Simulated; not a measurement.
Structure relaxation of Bi2Te2PbS2

All numbers below come from an electronic-structure code, DFT PBE, scalar-relativistic, plane waves, PAW. Cutoff 420 eV, Γ-centred k mesh, Gaussian smearing, no spin polarisation in the final step.

This is the end of a relaxation of cell and atoms.

```
CELL_PARAMETERS angstrom
2.14177 1.23655 14.12584
-2.14177 1.23655 14.12584
0.00000 -2.47310 14.12584
ATOMIC_POSITIONS crystal
Bi 0.58452 0.58452 0.58452
Bi 0.41548 0.41548 0.41548
Te 0.87566 0.87566 0.87566
Te 0.12434 0.12434 0.12434
Pb 0.00000 0.00000 0.00000
S 0.29285 0.29285 0.29285
S 0.70715 0.70715 0.70715
```

The zero of energy is the elements' standard structures at the same level; no fitted shifts are applied.

(1) What space group does it have?

(2) What is its formation energy per atom?

(3) Is it a metal?

Results:

(1) R-3m (No. 166). Conventional cell: a = 4.284 Å, c = 42.378 Å. Bi is coordinated by 3 S at 3.04 Å and 3 Te at 3.05 Å; Te is coordinated by 3 Bi at 3.05 Å; Pb is coordinated by 6 S at 3.01 Å; around S lie 3 Pb at 3.01 Å and 3 Bi at 3.04 Å.

(2) -0.367 eV/atom.

(3) No, the gap on the 12×12×12 mesh is 0.66 eV.

The final run used a 12×12×12 mesh on its 7-atom cell and 0.02 eV smearing. No dispersion correction is applied, so the spacing between layers, chains or molecules is poorly fixed, and with it the volume and density. Spin–orbit coupling is left out.

Cost: 2 runs of about 17 core-minutes in all, on Intel Xeon Platinum 8259CL (Skylake/Cascade Lake) (shared hosts).